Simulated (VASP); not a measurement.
ScS:

```
Sc S
1.0
     0.00000    2.58300    2.58300
     2.58300    0.00000    2.58300
     2.58300    2.58300    0.00000
Sc S
1 1
Direct
  0.50000 0.50000 0.50000
  0.00000 0.00000 0.00000
```

```yaml
Program: VASP 6.6.1
Task: relaxation of cell and atoms
Functional: PBE
Potentials_or_basis: VASP PAW PBE potentials, release 64 (Sc_sv, S)
Cutoff: 520 eV
k_mesh: 9 × 9 × 9
Occupations: gaussian, width 0.1 eV
Spin: no spin polarisation
```

At the start: pressure 3.4 GPa; volume 17.23 Å³/atom.

Problem. Where does the relaxation end?

Solution. Over 3 steps the energy falls by 5.7 meV/atom and the volume is 17.79 Å³/atom (+3.2 %); space group Fm-3m (No. 225, to 0.05 Å).

Step by step:
```csv
step,energy change (eV),largest force (eV/Å),pressure (GPa),volume (Å³)
1,0.0000,0.0000,3.38,34.47
2,-0.0068,0.0000,-1.97,36.31
3,-0.0114,0.0000,0.00,35.58
```

Final structure:
```xyz
2
Lattice="0.0000 2.6105 2.6105 2.6105 0.0000 2.6105 2.6105 2.6105 0.0000" Properties=species:S:1:pos:R:3 pbc="T T T"
Sc    2.6105    2.6105    2.6105
S     0.0000    0.0000    0.0000
```

Run time: the PBE cell relaxation behind this (2 atoms in its input) took 21 s of wall time on one MPI rank of Intel Xeon Platinum 8488C (Sapphire Rapids). Command: `mpirun -np 1 vasp_std > vasp.out`. The host was shared, so the time is rough.
